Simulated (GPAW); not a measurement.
# TiAl (P-6m2) in GPAW: a series of runs

Runs on TiAl. Level: PBEsol. Tasks: relaxation of cell and atoms.

Program: GPAW 26.7.0. These are calculated values, not measurements. Logs are shortened: lines on timing, memory, paths and dates and some standing lists are left out, and cuts for length are marked. The log counts tension as positive stress, the text compression.

## Step 1: The crystal as given

The structure is hexagonal, space group P-6m2 (No. 187). The conventional cell has a = 2.867 Å, b = 2.867 Å, c = 4.678 Å, α = 90.00°, β = 90.00°, γ = 120.00°. Around Ti (site symmetry -6m2) lie 6 Al at 2.87 Å and 6 Ti at 2.87 Å. Al (site symmetry -6m2) is surrounded by 6 Ti at 2.87 Å and 6 Al at 2.87 Å.

The cell comes from a database or a generator and needn't be the stable form of this composition.

## Step 2: Relaxation of cell and atoms, PBEsol, target pressure 5 GPa, at which the enthalpy is minimised

Contents of run.py:

```python
from ase import Atoms
from ase.filters import FrechetCellFilter
from ase.io import write
from ase.optimize import BFGS
from ase.units import GPa
from gpaw import GPAW, PW, setup_paths

setup_paths.insert(0, '.')

atoms = Atoms(['Ti', 'Al'],
              cell=[[2.8672622327, 0.0, 0.0],
                    [-1.4336311163, 2.4831219328, 0.0],
                    [0.0, 0.0, 4.678083]],
              scaled_positions=[[0.0, 0.0, 0.0],
                                [0.3333333333, 0.6666666667, 0.5]],
              pbc=True)

calc = GPAW(mode=PW(600),
            xc='PBEsol',
            kpts={'size': (9, 9, 5), 'gamma': True},
            occupations={'name': 'fermi-dirac', 'width': 0.05},
            nbands=17,
            convergence={'density': 1e-05, 'forces': 0.0001},
            maxiter=150,
            txt='gpaw.txt')
atoms.calc = calc
opt = BFGS(FrechetCellFilter(atoms, scalar_pressure=5 * GPa), trajectory='relax.traj', logfile='-')
done = opt.run(fmax=0.02, steps=60)
calc.write('gs.gpw')
write('result.traj', atoms)
print('Converged:', done)
print('Cell:', atoms.cell.cellpar().round(4))
print('Volume:', round(atoms.get_volume(), 4))
print(atoms.get_scaled_positions().round(5))
```

Potentials or basis: PAW data sets generated in the run's folder for this functional, pw.

Run with:

```
$ gpaw-setup -f PBEsol Al Ti
$ OMP_NUM_THREADS=1 python run.py
```

gpaw.txt:

```text
__  _  _
 | _ |_)|_||  |
 |__||  | ||/\| - 26.7.0

Input parameters:
  mode=PW(ecut=600.0),
  convergence={'density': 1e-05, 'forces': 0.0001},
  kpts=MonkhorstPack(size=(9, 9, 5), gamma=True),
  maxiter=150,
  nbands=17,
  occupations=Occupations(name='fermi-dirac', width=0.05),
  xc=XC(name='PBEsol')

Diagonalizing LCAO Hamiltonian
Converting LCAO to pw mode

        Al

       Ti

Atoms  # Å, Bohr magnetons
|   | symbol |         x |        y |        z |    initial magnetic moments |
|---|--------|-----------|----------|----------|-----------------------------|
| 0 |     Ti |  0.000000 | 0.000000 | 0.000000 | ( 0.0000,  0.0000,  0.0000) |
| 1 |     Al | -0.000000 | 1.655415 | 2.339041 | ( 0.0000,  0.0000,  0.0000) |

Unit cell  # Å
| periodic |         x |        y |        z |  lengths |     angles |
|----------|-----------|----------|----------|----------|------------|
|      yes |  2.867262 | 0.000000 | 0.000000 | 2.867262 |  90.000000 |
|      yes | -1.433631 | 2.483122 | 0.000000 | 2.867262 |  90.000000 |
|      yes |  0.000000 | 0.000000 | 4.678083 | 4.678083 | 120.000000 |

Number of symmetries: 12
Symmetry operations  # r_c * U_cc + t_c -> r_c
|    | kind |            matrix            |
|----|------|------------------------------|
|  0 |  σ   |  1, 1, 0,  0,-1, 0,  0, 0, 1 |
|  1 |  C2  |  1, 1, 0,  0,-1, 0,  0, 0,-1 |
|  2 |  E   |  1, 0, 0,  0, 1, 0,  0, 0, 1 |
|  3 |  σ   |  1, 0, 0,  0, 1, 0,  0, 0,-1 |
|  4 |  C3  |  0, 1, 0, -1,-1, 0,  0, 0, 1 |
|  5 |  S3  |  0, 1, 0, -1,-1, 0,  0, 0,-1 |
|  6 |  σ   |  0,-1, 0, -1, 0, 0,  0, 0, 1 |
|  7 |  C2  |  0,-1, 0, -1, 0, 0,  0, 0,-1 |
|  8 |  σ   | -1, 0, 0,  1, 1, 0,  0, 0, 1 |
|  9 |  C2  | -1, 0, 0,  1, 1, 0,  0, 0,-1 |
| 10 |  C3  | -1,-1, 0,  1, 0, 0,  0, 0, 1 |
| 11 |  S3  | -1,-1, 0,  1, 0, 0,  0, 0,-1 |
[... 169 lines left out ...]
|------------|---------------|-----------|
|          0 |       -48.784 |     2.000 |
|          1 |       -25.240 |     2.000 |
|          2 |       -24.796 |     2.000 |
|          3 |       -24.796 |     2.000 |
|          4 |        -1.486 |     2.000 |
|          5 |         5.168 |     2.000 |
|          6 |         5.609 |     2.000 |
|          7 |         8.768 |     0.000 |
|          8 |         8.768 |     0.000 |
|          9 |        10.243 |     0.000 |
|         10 |        10.243 |     0.000 |
|         11 |        11.365 |     0.000 |
|         12 |        20.318 |     0.000 |
|         13 |        20.318 |     0.000 |
|         14 |        21.009 |     0.000 |
|        ... |               |           |
|         16 |        21.527 |     0.000 |

No gap
No difference between direct/indirect transitions

Stress tensor  # eV/Ang^3
|         x |         y |        z |
|-----------|-----------|----------|
|  0.017554 | -0.000000 | 0.000000 |
| -0.000000 |  0.017554 | 0.000000 |
|  0.000000 |  0.000000 | 0.021938 |

Forces  # eV/Ang
|        x |       y |       z |
|----------|---------|---------|
|  0.00000 | 0.00000 | 0.00000 |  # Ti   0
| -0.00000 | 0.00000 | 0.00000 |  # Al   1

Interpolating wave functions to new cell

        Al

       Ti

Atoms  # Å, Bohr magnetons
|   | symbol |         x |        y |        z |    initial magnetic moments |
|---|--------|-----------|----------|----------|-----------------------------|
| 0 |     Ti |  0.000000 | 0.000000 | 0.000000 | ( 0.0000,  0.0000,  0.0000) |
| 1 |     Al | -0.000000 | 1.645840 | 2.324301 | ( 0.0000,  0.0000,  0.0000) |

Unit cell  # Å
| periodic |         x |        y |        z |  lengths |     angles |
|----------|-----------|----------|----------|----------|------------|
|      yes |  2.850679 | 0.000000 | 0.000000 | 2.850679 |  90.000000 |
|      yes | -1.425340 | 2.468761 | 0.000000 | 2.850679 |  90.000000 |
|      yes |  0.000000 | 0.000000 | 4.648602 | 4.648602 | 120.000000 |

Number of symmetries: 12
Symmetry operations  # r_c * U_cc + t_c -> r_c
|    | kind |            matrix            |
|----|------|------------------------------|
|  0 |  σ   |  1, 1, 0,  0,-1, 0,  0, 0, 1 |
|  1 |  C2  |  1, 1, 0,  0,-1, 0,  0, 0,-1 |
|  2 |  E   |  1, 0, 0,  0, 1, 0,  0, 0, 1 |
|  3 |  σ   |  1, 0, 0,  0, 1, 0,  0, 0,-1 |
|  4 |  C3  |  0, 1, 0, -1,-1, 0,  0, 0, 1 |
|  5 |  S3  |  0, 1, 0, -1,-1, 0,  0, 0,-1 |
|  6 |  σ   |  0,-1, 0, -1, 0, 0,  0, 0, 1 |
|  7 |  C2  |  0,-1, 0, -1, 0, 0,  0, 0,-1 |
|  8 |  σ   | -1, 0, 0,  1, 1, 0,  0, 0, 1 |
|  9 |  C2  | -1, 0, 0,  1, 1, 0,  0, 0,-1 |
| 10 |  C3  | -1,-1, 0,  1, 0, 0,  0, 0, 1 |
| 11 |  S3  | -1,-1, 0,  1, 0, 0,  0, 0,-1 |
[... 168 lines left out ...]
|------------|---------------|-----------|
|          0 |       -48.562 |     2.000 |
|          1 |       -25.023 |     2.000 |
|          2 |       -24.560 |     2.000 |
|          3 |       -24.560 |     2.000 |
|          4 |        -1.394 |     2.000 |
|          5 |         5.330 |     2.000 |
|          6 |         5.782 |     2.000 |
|          7 |         8.969 |     0.000 |
|          8 |         8.969 |     0.000 |
|          9 |        10.483 |     0.000 |
|         10 |        10.483 |     0.000 |
|         11 |        11.641 |     0.000 |
|         12 |        20.630 |     0.000 |
|         13 |        20.630 |     0.000 |
|         14 |        21.384 |     0.000 |
|        ... |               |           |
|         16 |        21.840 |     0.000 |

No gap
No difference between direct/indirect transitions

Stress tensor  # eV/Ang^3
|         x |         y |        z |
|-----------|-----------|----------|
|  0.006672 | -0.000000 | 0.000000 |
| -0.000000 |  0.006672 | 0.000000 |
|  0.000000 |  0.000000 | 0.008479 |

Forces  # eV/Ang
|        x |        y |       z |
|----------|----------|---------|
|  0.00000 |  0.00000 | 0.00000 |  # Ti   0
| -0.00000 | -0.00000 | 0.00000 |  # Al   1

Interpolating wave functions to new cell

        Al

       Ti

Atoms  # Å, Bohr magnetons
|   | symbol |         x |        y |         z |    initial magnetic moments |
|---|--------|-----------|----------|-----------|-----------------------------|
| 0 |     Ti |  0.000000 | 0.000000 | -0.000000 | ( 0.0000,  0.0000,  0.0000) |
| 1 |     Al | -0.000000 | 1.616696 |  2.281196 | ( 0.0000,  0.0000,  0.0000) |

Unit cell  # Å
| periodic |         x |        y |        z |  lengths |     angles |
|----------|-----------|----------|----------|----------|------------|
|      yes |  2.800200 | 0.000000 | 0.000000 | 2.800200 |  90.000000 |
|      yes | -1.400100 | 2.425044 | 0.000000 | 2.800200 |  90.000000 |
|      yes |  0.000000 | 0.000000 | 4.562391 | 4.562391 | 120.000000 |
[... 223 lines left out ...]
        Al

       Ti

Atoms  # Å, Bohr magnetons
|   | symbol |         x |        y |         z |    initial magnetic moments |
|---|--------|-----------|----------|-----------|-----------------------------|
| 0 |     Ti |  0.000000 | 0.000000 | -0.000000 | ( 0.0000,  0.0000,  0.0000) |
| 1 |     Al | -0.000000 | 1.617993 |  2.284851 | ( 0.0000,  0.0000,  0.0000) |

Unit cell  # Å
| periodic |         x |        y |         z |  lengths |     angles |
|----------|-----------|----------|-----------|----------|------------|
|      yes |  2.802446 | 0.000000 | -0.000000 | 2.802446 |  90.000000 |
|      yes | -1.401223 | 2.426989 | -0.000000 | 2.802446 |  90.000000 |
|      yes |  0.000000 | 0.000000 |  4.569702 | 4.569702 | 120.000000 |

Number of symmetries: 12
Symmetry operations  # r_c * U_cc + t_c -> r_c
|    | kind |            matrix            |
|----|------|------------------------------|
|  0 |  σ   |  1, 1, 0,  0,-1, 0,  0, 0, 1 |
|  1 |  C2  |  1, 1, 0,  0,-1, 0,  0, 0,-1 |
|  2 |  E   |  1, 0, 0,  0, 1, 0,  0, 0, 1 |
|  3 |  σ   |  1, 0, 0,  0, 1, 0,  0, 0,-1 |
|  4 |  C3  |  0, 1, 0, -1,-1, 0,  0, 0, 1 |
|  5 |  S3  |  0, 1, 0, -1,-1, 0,  0, 0,-1 |
|  6 |  σ   |  0,-1, 0, -1, 0, 0,  0, 0, 1 |
|  7 |  C2  |  0,-1, 0, -1, 0, 0,  0, 0,-1 |
|  8 |  σ   | -1, 0, 0,  1, 1, 0,  0, 0, 1 |
|  9 |  C2  | -1, 0, 0,  1, 1, 0,  0, 0,-1 |
| 10 |  C3  | -1,-1, 0,  1, 0, 0,  0, 0, 1 |
| 11 |  S3  | -1,-1, 0,  1, 0, 0,  0, 0,-1 |
[... 422 lines left out ...]
No gap
No difference between direct/indirect transitions

Stress tensor  # eV/Ang^3
|         x |         y |         z |
|-----------|-----------|-----------|
| -0.028676 |  0.000000 |  0.000000 |
|  0.000000 | -0.028676 |  0.000000 |
|  0.000000 |  0.000000 | -0.033754 |

Forces  # eV/Ang
|       x |       y |       z |
|---------|---------|---------|
| 0.00000 | 0.00000 | 0.00000 |  # Ti   0
| 0.00000 | 0.00000 | 0.00000 |  # Al   1

Interpolating wave functions to new cell

        Al

       Ti

Atoms  # Å, Bohr magnetons
|   | symbol |         x |        y |         z |    initial magnetic moments |
|---|--------|-----------|----------|-----------|-----------------------------|
| 0 |     Ti |  0.000000 | 0.000000 | -0.000000 | ( 0.0000,  0.0000,  0.0000) |
| 1 |     Al | -0.000000 | 1.615364 |  2.294103 | ( 0.0000,  0.0000,  0.0000) |

Unit cell  # Å
| periodic |         x |         y |         z |  lengths |     angles |
|----------|-----------|-----------|-----------|----------|------------|
|      yes |  2.797892 | -0.000000 | -0.000000 | 2.797892 |  90.000000 |
|      yes | -1.398946 |  2.423046 | -0.000000 | 2.797892 |  90.000000 |
|      yes |  0.000000 |  0.000000 |  4.588205 | 4.588205 | 120.000000 |
[... 203 lines left out ...]
No gap
No difference between direct/indirect transitions

Stress tensor  # eV/Ang^3
|         x |         y |         z |
|-----------|-----------|-----------|
| -0.029396 |  0.000000 |  0.000000 |
|  0.000000 | -0.029396 |  0.000000 |
|  0.000000 |  0.000000 | -0.030513 |

Forces  # eV/Ang
|       x |        y |       z |
|---------|----------|---------|
| 0.00000 |  0.00000 | 0.00000 |  # Ti   0
| 0.00000 | -0.00000 | 0.00000 |  # Al   1

Interpolating wave functions to new cell

        Al

       Ti

Atoms  # Å, Bohr magnetons
|   | symbol |         x |        y |         z |    initial magnetic moments |
|---|--------|-----------|----------|-----------|-----------------------------|
| 0 |     Ti |  0.000000 | 0.000000 | -0.000000 | ( 0.0000,  0.0000,  0.0000) |
| 1 |     Al | -0.000000 | 1.613963 |  2.295479 | ( 0.0000,  0.0000,  0.0000) |

Unit cell  # Å
| periodic |         x |         y |         z |  lengths |     angles |
|----------|-----------|-----------|-----------|----------|------------|
|      yes |  2.795465 | -0.000000 | -0.000000 | 2.795465 |  90.000000 |
|      yes | -1.397733 |  2.420944 | -0.000000 | 2.795465 |  90.000000 |
|      yes |  0.000000 |  0.000000 |  4.590959 | 4.590959 | 120.000000 |
[... 203 lines left out ...]
No gap
No difference between direct/indirect transitions

Stress tensor  # eV/Ang^3
|         x |         y |         z |
|-----------|-----------|-----------|
| -0.030562 |  0.000000 |  0.000000 |
|  0.000000 | -0.030562 |  0.000000 |
|  0.000000 |  0.000000 | -0.030518 |

Forces  # eV/Ang
|       x |        y |       z |
|---------|----------|---------|
| 0.00000 | -0.00000 | 0.00000 |  # Ti   0
| 0.00000 |  0.00000 | 0.00000 |  # Al   1

# Writing to gs.gpw (mode='')
```

It took 84 s on 1 thread of Intel Xeon Platinum 8259CL at 2.50GHz (Skylake/Cascade Lake), shared host; peak memory 0.22 GiB.

What came out:

```
Free energy                                            : -11.7476 eV
Relaxed volume                                         : 15.54 Å³/atom
Relaxed cell                                           : a = 2.795 Å, b = 2.795 Å, c = 4.591 Å, α = 90.00°, β = 90.00°, γ = 120.00°
Space group after relaxing (to 0.05 Å)                 : P-6m2 (No. 187)
Energy change on relaxing (the enthalpy is what falls) : +7.5 meV/atom
Ionic steps                                            : 7
Pressure after relaxing                                : 4.9 GPa
Band gap on the k mesh                                 : none (metal or under the smearing width)
```

The path:
```csv
step,energy change (eV),largest force (eV/Å),pressure (GPa),volume (Å³)
1,0.0000,0.0000,-3.05,33.31
2,-0.0064,0.0000,-1.17,32.72
3,0.0193,0.0000,5.41,30.98
4,0.0156,0.0000,4.97,31.08
5,0.0148,0.0000,4.87,31.10
6,0.0140,0.0000,4.77,31.11
7,0.0149,0.0000,4.89,31.07
```

Final structure:
```
Ti Al
1.0
     2.79547    0.00000    0.00000
    -1.39773    2.42094    0.00000
     0.00000    0.00000    4.59096
Ti Al
1 1
Direct
  0.00000 0.00000 0.00000
  0.33333 0.66667 0.50000
```

Caveat: the real-space grid changes only in steps as the cell moves.

## Step 3: Relaxation of cell and atoms, PBEsol, target pressure 10 GPa, at which the enthalpy is minimised

run.py: that of step 2 with these lines changed.

```diff
@@ -26,3 +26,3 @@
 atoms.calc = calc
-opt = BFGS(FrechetCellFilter(atoms, scalar_pressure=5 * GPa), trajectory='relax.traj', logfile='-')
+opt = BFGS(FrechetCellFilter(atoms, scalar_pressure=10 * GPa), trajectory='relax.traj', logfile='-')
 done = opt.run(fmax=0.02, steps=60)
```

Potentials or basis: PAW data sets generated in the run's folder for this functional, pw.

Run with:

```
$ gpaw-setup -f PBEsol Al Ti
$ OMP_NUM_THREADS=1 python run.py
```

It took 85 s on 1 thread of Intel Xeon Platinum 8259CL at 2.50GHz (Skylake/Cascade Lake), shared host; peak memory 0.22 GiB.

Results (log left out):

```yaml
Free_energy: -11.6933 eV
Relaxed_volume: 14.98 Å³/atom
Relaxed_cell: a = 2.757 Å, b = 2.757 Å, c = 4.551 Å, α = 90.00°, β = 90.00°, γ = 120.00°
Space_group_after_relaxing_to_0.05_Å: P-6m2 (No. 187)
Energy_change_on_relaxing_the_enthalpy_is_what_falls: +33.9 meV/atom
Ionic_steps: 7
Pressure_after_relaxing: 9.9 GPa
Band_gap_on_the_k_mesh: none (metal or under the smearing width)
```

Step by step:
| step | energy change (eV) | largest force (eV/Å) | pressure (GPa) | volume (Å³) |
| --- | --- | --- | --- | --- |
| 1 | 0.0000 | 0.0000 | -3.05 | 33.31 |
| 2 | -0.0067 | 0.0000 | 0.07 | 32.35 |
| 3 | 0.0824 | 0.0000 | 11.00 | 29.79 |
| 4 | 0.0680 | 0.0000 | 9.94 | 30.00 |
| 5 | 0.0660 | 0.0000 | 9.79 | 30.02 |
| 6 | 0.0652 | 0.0000 | 9.71 | 30.00 |
| 7 | 0.0678 | 0.0000 | 9.91 | 29.96 |

Final structure:
```
CELL_PARAMETERS angstrom
2.75709 0.00000 0.00000
-1.37855 2.38771 0.00000
0.00000 0.00000 4.55144
ATOMIC_POSITIONS crystal
Ti 0.00000 0.00000 0.00000
Al 0.33333 0.66667 0.50000
```

Levels at points of the mesh, in eV from the Fermi level:
```csv
k point,band 3,band 4,band 5,band 6,band 7,band 8,band 9,band 10,band 11,band 12
"(0.00, 0.00, 0.00)",-31.92,-31.92,-9.54,-2.48,-2.04,1.41,1.41,3.16,3.16,4.26
```

Caveat: the real-space grid changes only in steps as the cell moves.

[end of part 1 of 2]
